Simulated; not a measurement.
# Several inputs for NaH4ClO2

Cell: a COD entry, ions relaxed with PBE at fixed cell.

Space group P2_1/c (No. 14); a = 6.3313, b = 10.1178, c = 6.5029 Å, β = 114.41°.

| site | Wyckoff | site symmetry | x | y | z |
| --- | --- | --- | --- | --- | --- |
| Na | 4e | 1 | 0.0177 | 0.1692 | 0.4508 |
| H5 | 4e | 1 | 0.7694 | 0.4141 | 0.2192 |
| H9 | 4e | 1 | 0.6238 | 0.3059 | 0.0557 |
| H13 | 4e | 1 | 0.3857 | 0.5214 | 0.2539 |
| H17 | 4e | 1 | 0.2520 | 0.4575 | 0.3851 |
| Cl | 4e | 1 | 0.2936 | 0.1194 | 0.2117 |
| O25 | 4e | 1 | 0.7806 | 0.3231 | 0.1698 |
| O29 | 4e | 1 | 0.2321 | 0.4884 | 0.2344 |

One atom of each set is listed.

Reference run. The numbers come from a DFT calculation (PBE, plane waves and PAW, scalar-relativistic, 420 eV cutoff, Γ-centred 4×2×3 k-points, Fermi–Dirac smearing 0.02 eV).

It gives V_zz (10²¹ V/m²) O25 -14.48 (η 0.77), H9 3.88 (η 0.12), Cl 1.81 (η 0.68), among others. Each of these runs changes the input as listed (caps on SCF iterations aside):

A. kpoints.mp_grid.grid: [4, 2, 3] → [1, 1, 1]; basis.ecutrho_ratio: not typed → 9
B. scf.mixing.algorithm: not typed → broyden; scf.mixing.beta: not typed → 0.5; scf.mixing.ndim: not typed → 2

**Question.** Which of these changes matter for the gradients?

**Answer.** 

```tsv
run	O25 V_zz (η)	H9 V_zz (η)	Cl V_zz (η)	largest change of a gradient tensor, all atoms	note
A	-14.42 (0.76)	3.87 (0.12)	3.35 (0.39)	2.56	converged; mesh coarser than the reference's
B	-14.48 (0.77)	3.88 (0.12)	1.81 (0.68)	0.00	converged
```

Run A moves them most, on Cl (V_zz from 1.81 to 3.35).

Run A changes kpoints.mp_grid.grid, basis.ecutrho_ratio together, so the table can't tell their shares apart.

On the reference run: The lattice is static: at room temperature water may turn and average the couplings of its hydrogen.

Cost: 3 timed runs behind this (inputs of 32 atoms) took 10 s to 3.1 min of wall time each, on one thread of Arm Neoverse V1. Launch command: `dft run input.yaml --threads 1 --pin off --max-ram 3072MiB --backend cpu --events-out ev --progress --plain --runs-dir out`. The hosts were shared, so the times are rough. The program was a development build.
